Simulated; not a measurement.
## What moves the field gradients of Sn₂S₃?

Cell of run 1: a structure deposited in the COD, atoms as given.

Space group Pnma (No. 62); a = 8.8640, b = 3.7470, c = 14.0200 Å.

| site | Wyckoff | site symmetry | x | y | z |
| --- | --- | --- | --- | --- | --- |
| Sn1 | 4c | .m. | 0.1656 | 0.2500 | 0.9482 |
| Sn5 | 4c | .m. | 0.4852 | 0.7500 | 0.8304 |
| S9 | 4c | .m. | 0.2861 | 0.2500 | 0.7872 |
| S13 | 4c | .m. | 0.9789 | 0.7500 | 0.8944 |
| S17 | 4c | .m. | 0.3394 | 0.7500 | 0.0028 |

One atom of each set is listed.

Relaxed positions (PBE, cell held):

Sn1 (0.1663, 0.2500, 0.9478)
Sn5 (0.4902, 0.7500, 0.8303)
S9 (0.2891, 0.2500, 0.7857)
S13 (0.9806, 0.7500, 0.8919)
S17 (0.3426, 0.7500, 0.0059)

All runs are DFT with the program (plane waves and PAW, scalar-relativistic unless spin–orbit coupling is named, Γ-centred meshes, Fermi–Dirac smearing where given) in this cell.

Run 1: PBE, atoms as given; 420 eV, 4×9×3 k-points, smearing 0.02 eV.
Run 2: PBE, atoms relaxed; 420 eV, 4×9×3 k-points, smearing 0.02 eV.
Run 3: r2SCAN, at the relaxed atoms; 500 eV, 4×9×3 k-points, smearing 0.02 eV.
Run 4: PBE with spin–orbit coupling, at the relaxed atoms; 420 eV, 4×9×3 k-points, smearing 0.02 eV.
Run 5: LDA, at the relaxed atoms; 420 eV, 4×9×3 k-points, smearing 0.02 eV.
Run 6: PBEsol, at the relaxed atoms; 420 eV, 4×9×3 k-points, smearing 0.02 eV.

```tsv
run	Sn1 V_zz (η)	Sn5 V_zz (η)	S13 V_zz (η)	S17 V_zz (η)
1	-4.16 (0.62)	-12.99 (0.65)	-4.54 (0.50)	5.49 (0.97)
2	?	?	?	?
3	-2.79 (0.72)	-13.45 (0.69)	-3.90 (0.25)	-5.52 (0.95)
4	-2.76 (0.73)	-12.30 (0.73)	-3.76 (0.31)	-5.59 (0.90)
5	-2.71 (0.74)	-11.63 (0.75)	-3.81 (0.30)	-5.56 (0.91)
6	-2.74 (0.74)	-11.83 (0.74)	-3.72 (0.32)	-5.49 (0.91)
```

V_zz in 10²¹ V/m²; 4 of the 5 sets of like atoms are followed.

(1) Estimate the row of run 2.

## Answers

(1) Sn1: -2.77 (0.73); Sn5: -12.22 (0.73); S13: -3.75 (0.31); S17: -5.61 (0.90). It lies nearest to run 4, from whose tensors on these sites it differs by 0.08 at most (largest principal value of the difference, on Sn5). Taken one at a time, the functional (between the two that differ most) moves the tensors on these sites by up to 1.83 (largest principal value of the change, on Sn5), the positions of the atoms (as given or relaxed) by 1.56 (Sn5), spin–orbit coupling by 0.08 (Sn5). On some sites the largest principal value moves to another axis from run to run, and the sign of V_zz can flip with it. On S17 η is near 1, so the change of sign is little more than a relabelling of axes.

With these PAW files V_zz is typically within 2 to 3 % of all-electron values, but misses above 10 % occur on Sn. In run 5 the gap is small for the k-mesh or the smearing, and small gradients can still move by 0.1 × 10²¹ V/m² or more. In runs 1, 3 the atoms aren't at the calculated equilibrium (largest force 0.43, 0.29 eV/Å).

Cost: 6 timed runs behind this (inputs of 20 atoms) needed 43 s to 9.4 min of wall time each (median 66 s), on 4 threads of Arm Neoverse V1. Launch command: `dft run input.yaml --threads 4 --pin off --max-ram 8192MiB --backend cpu --events-out ev --progress --plain --runs-dir out`. The hosts were shared with other jobs. The program was a development build.
